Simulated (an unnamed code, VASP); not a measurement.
One calculation of ScAl, two programs

INCAR

```
SYSTEM = ScAl
  PREC = Accurate
  ENCUT = 520
  EDIFF = 1E-7
  ISMEAR = -1
  SIGMA = 0.05
  LREAL = .False.
  LASPH = .True.
  NELM = 60
  ALGO = Normal
  ISIF = 2
  LWAVE = .False.
  LCHARG = .False.
  GGA = PE
  NBANDS = 14
```

The input KPOINTS:

```
Automatic mesh
0
Gamma
  8 8 8
  0 0 0
```

Contents of POSCAR:

```
ScAl
1.0
    3.3247981298      0.0000000000      0.0000000000
    0.0000000000      3.3247981298      0.0000000000
    0.0000000000      0.0000000000      3.3247981298
Sc Al
1 1
Direct
    0.5000000000      0.5000000000      0.5000000000
    0.0000000000      0.0000000000      0.0000000000
```

The input input.yaml:

```yaml
crystal:
  lattice:
    - [3.3247981298, 0.0, 0.0]
    - [0.0, 3.3247981298, 0.0]
    - [0.0, 0.0, 3.3247981298]
  atoms:
    - { symbol: Sc, position: [0.5, 0.5, 0.5] }
    - { symbol: Al, position: [0.0, 0.0, 0.0] }
hamiltonian:
  xc: pbe
  pseudopotentials: { kind: paw }
kpoints:
  mp_grid: { grid: [8, 8, 8] }
scf:
  occupations: { method: fermi_dirac, width: 0.05 }
output:
  forces: true
  stress: true
  eigenvalues: true
```

Change from the starting cell: volume scaled by 0.96.

Alike in both runs: task single point; functional PBE; k mesh 8 × 8 × 8; occupations fermi-dirac, width 0.05 eV; no spin polarisation.

|  | VASP | unnamed code |
| --- | --- | --- |
| version | VASP 6.6.1 | unnamed code |
| potentials or method | VASP PAW PBE potentials, release 64 (Sc_sv, Al) | unnamed-code PAW |
| plane-wave cutoff (eV) | 520 | 420 |
| valence electrons in the cell | 14 | 14 |

|  | VASP | unnamed code | unnamed code less VASP |
| --- | --- | --- | --- |
| gap on the k mesh at the Fermi level (eV) | none | none | - |
| pressure (GPa) | 4.2 | 4.1 | -0.10 |

A gap of «none» marks a metal or a gap that the smearing closes.

Time and hardware:

|  | VASP | unnamed code |
| --- | --- | --- |
| wall time | not given | 1 s |
| run on | 1 core | 2 threads |
| processor | Intel Xeon Platinum 8488C (Sapphire Rapids) | Intel Xeon Platinum 8375C (Ice Lake) |
| launch command | `mpirun -np 1 vasp_std > vasp.out` | `dft run input.yaml --threads 2 --pin off --max-ram 5120MiB --backend cpu --events-out ev --progress --plain --runs-dir out` |

Each run was timed once on a host shared with other jobs, which can slow it. A time includes anything else that the run computed. The unnamed code was a development build.
